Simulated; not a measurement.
**One atom moved along a line in CaF2**

Theory: DFT PBE, scalar-relativistic, plane waves, PAW. Cutoff 420 eV, Γ-centred 6×6×6 k-points, Gaussian smearing of 0.05 eV. No spin polarisation. Energies are free energies at this smearing, counted from the undisturbed cell; pressure is positive in compression.

Zero of the scan (relaxed at this level; this form isn't the usual structure):

```xyz
12
Lattice="0.0000 0.0000 6.0392 -3.7471 -3.7471 3.0196 3.7471 -3.7471 3.0196" Properties=species:S:1:pos:R:3 pbc="T T T"
Ca    0.0000   -3.7471    4.5294
Ca    0.0000   -3.7471    7.5490
Ca    0.0000    0.0000    1.5098
Ca    0.0000    0.0000    4.5294
F     0.0000   -5.6206    6.0392
F     0.0000   -5.6206    9.0588
F     0.0000   -1.8735    3.0196
F     0.0000   -1.8735    6.0392
F    -1.8735   -3.7471    3.0196
F    -1.8735   -3.7471    6.0392
F     1.8735   -3.7471    3.0196
F     1.8735   -3.7471    6.0392
```

Atom 5 (F) is moved by x along the Cartesian unit vector (0.000, 0.779, -0.627); the cell and all other atoms stay fixed.

| x (Å) | ΔE (meV/cell) |
| --- | --- |
| -0.1000 | 23.2 |
| -0.0333 | 2.5 |
| 0.0000 | 0.0 |
| 0.0667 | 10.2 |

Question: Predict the force along x on the moved atoms (eV/Å) at each point.

Answer:
| x (Å) | force along x on the moved atoms (eV/Å) |
| --- | --- |
| -0.1000 | 0.47 |
| -0.0333 | 0.15 |
| 0.0000 | 0.00 |
| 0.0667 | -0.31 |

Cost: 4 runs of about 6.6 core-minutes in all, on AMD EPYC 7571 (shared hosts).